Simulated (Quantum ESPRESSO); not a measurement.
Wanted: the native input for a Quantum ESPRESSO 7.5 run.

```yaml
Task: single point
Functional: PBE
Potentials_or_basis: SSSP 1.3 efficiency PBE
Cutoff: 748 eV
Density_cutoff: 5987 eV
k_mesh: 8 × 8 × 8
Occupations: fermi-dirac, width 0.05 eV
Spin: collinear spin, ferromagnetic start
Starting_moments: "[4.0, 0.0] μB"
Mixing_beta: 0.3
Most_SCF_iterations: 120
SCF_threshold: 4e-10 Ry
```

Crystal: HoSb.

```xyz
2
Lattice="0.0000 3.0650 3.0650 3.0650 0.0000 3.0650 3.0650 3.0650 0.0000" Properties=species:S:1:pos:R:3 pbc="T T T"
Ho    0.0000    0.0000    0.0000
Sb    3.0650    3.0650    3.0650
```

The input as run:

pw.in

```
&CONTROL
  calculation = 'scf'
  prefix = 'pwscf'
  outdir = './tmp'
  pseudo_dir = './pseudo'
  tprnfor = .true.
  tstress = .true.
  disk_io = 'nowf'
/
&SYSTEM
  ibrav = 0
  nat = 2
  ntyp = 2
  ecutwfc = 55
  ecutrho = 440
  nbnd = 29
  occupations = 'smearing'
  smearing = 'fd'
  degauss = 0.00367493
  nspin = 2
  starting_magnetization(1) = 0.1905
  starting_magnetization(2) = 0
/
&ELECTRONS
  conv_thr = 4d-10
  electron_maxstep = 120
  mixing_beta = 0.3
/
ATOMIC_SPECIES
Ho   164.9303 Ho.paw.z_21.atompaw.wentzcovitch.v1.2.upf
Sb   121.7600 sb_pbe_v1.4.uspp.F.UPF
CELL_PARAMETERS angstrom
   0.0000000000    3.0650000000    3.0650000000
   3.0650000000    0.0000000000    3.0650000000
   3.0650000000    3.0650000000    0.0000000000
ATOMIC_POSITIONS crystal
Ho     0.0000000000    0.0000000000    0.0000000000
Sb     0.5000000000    0.5000000000    0.5000000000
K_POINTS automatic
8 8 8 0 0 0
```

Potentials or basis: SSSP 1.3 efficiency PBE.

The run is started by

```sh
$ OMP_NUM_THREADS=1 mpirun -n 2 pw.x -nk 2 -in pw.in > pw.out
```

It gave:

```
Pressure                                              : 2.9 GPa
Band gap on the k mesh                                : none (metal or under the smearing width)
Net moment                                            : -0.02 μB per cell
Absolute moment                                       : 0.37 μB per cell
Site moments                                          : Ho -0.04; Sb +0.02 μB
Valence electrons inside the program's atomic spheres : Ho 18.92; Sb 13.29
```

Caveat: the magnetic or orbital state may not be the lowest; spin-orbit coupling is left out, which moves the levels of the heavy elements; the moment fell far below its start of 4 μB, so a state of higher moment may lie lower in energy; without U or exact exchange the f levels are misplaced, which can close gaps and shift moments and volumes.

Wall time 6.8 min on 2 MPI ranks on Arm Neoverse V2, on a shared host, peak memory 0.88 GiB a rank.
